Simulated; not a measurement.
Structure from Materials Project entry mp-29678 (possibly hypothetical), not relaxed further.

AgBiS$_{2}$: DFT, PBEsol, PAW with the program's default frozen-core files, scalar-relativistic.

Command: `dft run input.yaml --threads 1 --pin off --max-ram 4096MiB --backend cpu --events-out ev --progress --plain --runs-dir out` The run took 44 s on 1 thread of Arm Neoverse V1, with other jobs on the host, peak memory 0.53 GiB.

```yaml
crystal:
  lattice:
    - [2.024872202, 1.1690605109, 6.3696899791]
    - [-2.024872202, 1.1690605109, 6.3696899791]
    - [0.0, -2.3381210218, 6.3696899791]
  atoms:
    - { symbol: Ag, position: [0.5, 0.5, 0.5] }
    - { symbol: Bi, position: [0.0, 0.0, 0.0] }
    - { symbol: S, position: [0.247407, 0.247407, 0.247407] }
    - { symbol: S, position: [0.752593, 0.752593, 0.752593] }
kpoints:
  mp_grid: { grid: [8, 8, 8] }
  band_path:
    path:
      - [0.0, 0.0, 0.0]
      - [0.5, 0.5, 0.5]
      - [0.8108766232, 0.1891233768, 0.5]
      - [0.5, -0.1891233768, 0.1891233768]
      - [0.5, 0.0, 0.0]
      - [0.0, 0.0, 0.0]
      - [0.3445616884, -0.3445616884, 0.0]
      - [0.6554383116, 0.0, 0.3445616884]
      - [0.5, 0.0, 0.5]
    npoints: 14
scf:
  occupations: { method: fermi_dirac, width: 0.03 }
hamiltonian:
  xc: pbesol
  pseudopotentials: { kind: paw }
output:
  forces: true
  stress: true
  eigenvalues: true
  efg: { contact_densities: true }
  populations: true
  bader: true
  dos: { projected: true, de: 0.2, e_range: [-14, 8] }
  write_density: true
  write_potential: true
  elf: true
  volumetric_format: npy
```

Output:

```
basis.fft_grid_basis auto: the FFT boxes are laid along the combinations [[1, -1, 0], [0, 1, 0], [0, -1, 1]] of the cell's own vectors, 4.050, 6.785 and 4.050 Å long. The dense box has 30×48×30 points. Along the cell's own vectors, as sized, it would have 48×48×48, 2.56 times as many. Of the 12 symmetry operations that the crystal satisfies within crystal.symmetry.tolerance (time reversal apart; of a slab, those that keep its plane) the dense box along the cell's own vectors carries 12, and the one as laid loses 8 of those. basis.fft_grid_basis: typed keeps the cell's own vectors: state it where this run's energies or levels are differenced outside the engine with another run's, or held beside a run that keeps those vectors. Those combinations have planes normal to reciprocal vector 3, as the cell's own vectors have. Each planar average written beside output.write_density, output.write_potential has a row for each plane of the box: 30. The volumetric files lie along those combinations, not along the cell's own vectors: a cube or XSF file states them, and fields.json those of NumPy files.
Ag, Bi: output.efg is read without spin–orbit coupling, which moves field gradients at and beside such atoms by some per cent and up to a factor of two; PAW files take it under magnetization.noncollinear and magnetization.spin_orbit
Engine: dft
Pseudopotentials: kind: paw
Pseudopotential: Ag, paw, valence charge 19, recommended cutoff 420 eV (normal)
Pseudopotential: Bi, paw, valence charge 15, recommended cutoff 420 eV (normal)
Pseudopotential: S, paw, valence charge 6, recommended cutoff 420 eV (normal)
Functional definition: PBEsol
  exchange = pbesol_x
  correlation = pbesol_c
Crystal: 4 atoms, lattice volume = 90.470 Å³
Basis set: ecut = 420 eV, 1761 PW (Γ), FFT grids on a1−a2, a2, −a2+a3, exchange–correlation on 60×96×60 points (8 copies of the dense FFT grid, shifted against one another)
Bands: 28, of which v1, the nominal top of the filled ones, is band 23 counted from 1 (22 counted from 0)
Symmetry: 12 space group operations
Space group: R-3m (ITA 166), of the structure as read, at distance tolerance 4.5e-5 Å
k-points: 65 of 512
Non-local potential: Ag, projectors of the file, l = 0: 3, l = 1: 2, l = 2: 2, l = 3: 1
Non-local potential: Bi, projectors of the file, l = 0: 2, l = 1: 2, l = 2: 2, l = 3: 2
Non-local potential: S, projectors of the file, l = 0: 2, l = 1: 2, l = 2: 2
PAW form: soft (Blöchl's): semilocal exchange-correlation on the pseudo side does not see the compensation charge
PAW frozen core: Ag, regenerated for the run's functional, and the local potential with it (the file was generated under x = pbe(κ = 0.804, μ = 0.2195149727645171), c = pbe(β = 0.06672455060314922))
PAW frozen core: Bi, regenerated for the run's functional, and the local potential with it (the file was generated under x = pbe(κ = 0.804, μ = 0.2195149727645171), c = pbe(β = 0.06672455060314922))
PAW frozen core: S, regenerated for the run's functional, and the local potential with it (the file was generated under x = pbe(κ = 0.804, μ = 0.2195149727645171), c = pbe(β = 0.06672455060314922))
PAW one-centre angular grid: Ag, 590 points (default); XC on 64 Gauss nodes
PAW one-centre angular grid: Bi, 590 points (default); XC on 64 Gauss nodes
PAW one-centre angular grid: S, 110 points (default); XC on 64 Gauss nodes
Initial density: superposition of atomic densities (neutral atoms: chi_scale 0, normalization atom), corrected by the library's trained network
Initial wavefunctions: pseudopotential atomic-orbital guess
Functional: x = pbesol(κ = 0.804, μ = 0.12345679012345678), c = pbesol(β = 0.046)
SCF iter   1: F=—  HF=-21535.019353 eV  |F-HF|=—  |Δ(HF+E_count)|=         —  Δρ=6.03e-3  dr2=4.73e-2  ethr=1.77e-3  ⟨swp⟩=6.4  Hψ=7614  notcnv=0
preconditioner: auto → Resta (q_TF=auto, 2.437 Å⁻¹)  ε∞=4.4  [insulator: Δε(μ)=0.350 eV  Ē_g=13.121 eV  σ=0.030 eV  W_gap=0.99  n_scr=28 (ndim 8)  ℏωp=24.1 eV  f_vac=0.002  D(μ)=0.00/eV (n_scr^D=0)  ε∞_Penn≈4.4]
SCF iter   2: F=—  HF=-21535.010644 eV  |F-HF|=—  |Δ(HF+E_count)|=   8.71e-3  Δρ=2.78e-3  dr2=1.23e-2  ethr=1.03e-4  ⟨swp⟩=2.9  Hψ=3288  notcnv=0  defer=44
SCF iter   3: F=—  HF=-21535.007683 eV  |F-HF|=—  |Δ(HF+E_count)|=   2.96e-3  Δρ=7.50e-4  dr2=6.99e-4  ethr=2.66e-5  ⟨swp⟩=2.0  Hψ=2412  notcnv=0  defer=48
SCF iter   4: F=—  HF=-21535.007576 eV  |F-HF|=—  |Δ(HF+E_count)|=   1.07e-4  Δρ=2.07e-4  dr2=3.29e-5  ethr=1.52e-6  ⟨swp⟩=2.3  Hψ=2748  notcnv=0  defer=48
SCF iter   5: F=—  HF=-21535.007586 eV  |F-HF|=—  |Δ(HF+E_count)|=   9.73e-6  Δρ=3.03e-5  dr2=8.96e-7  ethr=7.16e-8  ⟨swp⟩=2.2  Hψ=2669  notcnv=0  defer=48
SCF iter   6: F=-21535.007586 eV  HF=-21535.007586 eV  |F-HF|=4.68e-8  |Δ(HF+E_count)|=   7.72e-7  Δρ=8.46e-6  dr2=8.74e-8  ethr=2.17e-10  ⟨swp⟩=13.4  Hψ=15471  notcnv=0
SCF 1 converged in 6 iterations: F = -21535.007586 eV  dr2 = 8.74e-8
  greatest PAW one-centre occupation: 1.001 electrons in one spin orbital (limit 2), on the Ag atom at site 0 (counted from 0), in its partial waves of l = 0
NSCF: frozen V_eff on 113 k-points
SCF converged after 6 iterations
Free energy (F): -21535.007586 eV
Harris-Foulkes:  -21535.007586 eV  (|F-HF|=4.68e-8)
Internal energy: -21535.007581 eV  (E = F + TS)
E sigma→0 (E₀):  -21535.007584 eV
Entropy (-TS):   -0.000006 eV (-0.001 meV/atom)
Fermi energy:    9.777764 eV
--- Per-component energies (eV) ---
  E_band       = -435.877876
  E_kinetic    = 1038.604397
  E_local      = -4821.031346  (includes V_loc(G=0)·N_el)
  E_nonlocal   = 707.264761
  E_hartree    = 1950.658599
  E_xc         = -524.248169
  E_vxc        = -550.438720  (∫ρ·V_xc dr)
  E_paw        = -15514.126820  (= ΣΔE_a)
  E_vpaw       = -711.600629  (= ΣTr[D̂ρ^β])
  E_aug_tail   = -0.000170  (compensation charges beyond the density's cutoff)
  E_ewald      = -4372.665222
  E_core_change = 0.536390  (= ΣΔE_core)
  E_smearing   = -0.000006  (= −TS)
  E_closure    = 0.000000  (closes the sum)
  Σ components = -21535.007586   (vs F -21535.007586, Δ=0.00e0)
--- Forces (eV/Å), atoms counted from 1 ---
  atom   1  Ag     0.00000000     0.00000000    -0.00000000
  atom   2  Bi    -0.00000000     0.00000000    -0.00000000
  atom   3  S      0.00000000    -0.00000000    -0.09819477
  atom   4  S      0.00000000     0.00000000     0.09819477
  max |Σ_I F_I| component: 2.78e-17 eV/Å
--- Stress (GPa, compression-positive) ---
       -3.822898       0.000000       0.000000
        0.000000      -3.822898       0.000000
        0.000000       0.000000      -3.754552
  P = ⅓ Tr σ = -3.8001 GPa (-38.001 kbar)
--- PAW observables at the nuclei: V_zz in 10²¹ V/m², potentials from the cell's mean, atoms counted from 1 ---
  atom   1  Ag V_zz =    +0.723743   η = 0.0000   by run symmetry: allowed
            electrostatic potential = -7477.067409 V   contact ρ = 946950.858365 e/Å³
  atom   2  Bi V_zz =    +2.619458   η = 0.0000   by run symmetry: allowed
            electrostatic potential = -17828.644154 V   contact ρ = 17884275.844531 e/Å³
  atom   3  S  V_zz =    -0.265143   η = 0.0000   by run symmetry: allowed
            electrostatic potential = -1636.358610 V   contact ρ = 19704.714015 e/Å³
  atom   4  S  V_zz =    -0.265143   η = 0.0000   by run symmetry: allowed
            electrostatic potential = -1636.358610 V   contact ρ = 19704.714015 e/Å³
--- Band table (eV; the first three rows and the last of 65) ---
  k-point 0: bands = ["-81.0973", "-44.6428", "-44.6281", "-44.6281", "-13.5817", "-13.5817", "-13.5804", "-13.5629", "-13.5629", "-4.7696", "-2.8186", "0.2108", "5.4476", "5.4476", "5.8205", "6.3396", "6.3396", "7.2150", "7.3964", "7.3964", "7.6848", "8.8341", "8.8341", "10.1863", "11.3842", "11.3842", "13.4408", "16.8239"]
  k-point 1: bands = ["-81.0973", "-44.6428", "-44.6282", "-44.6281", "-13.5842", "-13.5770", "-13.5770", "-13.5657", "-13.5632", "-4.6210", "-2.7722", "0.1582", "5.2198", "5.4417", "5.5901", "6.2352", "6.2709", "6.6440", "7.4179", "7.6862", "7.7933", "8.5510", "8.5808", "10.5843", "11.3618", "11.7809", "14.3994", "15.6935"]
  k-point 2: bands = ["-81.0973", "-44.6427", "-44.6287", "-44.6282", "-13.5915", "-13.5737", "-13.5691", "-13.5665", "-13.5604", "-4.1935", "-2.6627", "-0.1153", "4.8936", "5.1607", "5.3571", "5.9032", "6.2451", "6.4966", "6.6621", "7.4234", "7.8501", "8.0397", "9.0456", "10.8488", "12.1322", "12.4693", "14.1485", "14.8658"]
  k-point 64: bands = ["-81.0973", "-44.6428", "-44.6281", "-44.6281", "-13.5817", "-13.5817", "-13.5803", "-13.5628", "-13.5628", "-4.5870", "-3.2634", "0.7429", "5.1637", "5.4100", "5.4100", "6.3260", "6.3260", "6.9398", "7.8174", "7.8174", "8.2186", "8.2186", "8.7036", "9.9677", "12.0412", "12.0412", "14.2941", "14.9865"]
--- Löwdin populations: 4 sites ---
  site symbol       q [e]
     0     Ag     18.4591
     1     Bi     14.2349
     2      S      6.5513
     3      S      6.5513
  spilling = 0.004421 (of n_electrons = 46.000000)
--- Bader charges: 4 sites ---
  site symbol  charge [e]  shift [e]
     0     Ag      0.4178     0.0000
     1     Bi      1.2095     0.0000
     2      S     -0.8137     0.0000
     3      S     -0.8137     0.0000
  estimated error of the sums over rays = 3.2e-4 e
```

populations.tsv:

```
# site	symbol	l	j	q
# orbitals = lowdin
# n_electrons = 46.000000
# spilling = 0.004421
0	Ag	0_4S	-	1.996947
0	Ag	0_5S	-	0.581521
0	Ag	1_4P	-	5.998480
0	Ag	2_4D	-	9.882198
1	Bi	0_6S	-	1.972916
1	Bi	1_6P	-	2.263049
1	Bi	2_5D	-	9.998985
2	S	0_3S	-	1.853127
2	S	1_3P	-	4.698154
3	S	0_3S	-	1.853127
3	S	1_3P	-	4.698154
```

bader_charges.tsv:

```
# site	symbol	x_ang	y_ang	z_ang	partial_charge_e	electrons	volume_ang3	relative_density_drop	shared_charge_e	partial_wave_shift_e
# quadrature_error_electrons = 3.2e-4
0	Ag	0.0000	0.0000	9.5545	0.41784	46.58216	19.76	-	0.41784	0.00004
1	Bi	0.0000	0.0000	0.0000	1.20949	81.79051	22.56	-	1.20949	0.00000
2	S	0.0000	0.0000	4.7277	-0.81367	16.81367	24.07	-	-0.81367	0.00002
3	S	0.0000	0.0000	14.3814	-0.81366	16.81366	24.07	-	-0.81366	0.00002
```
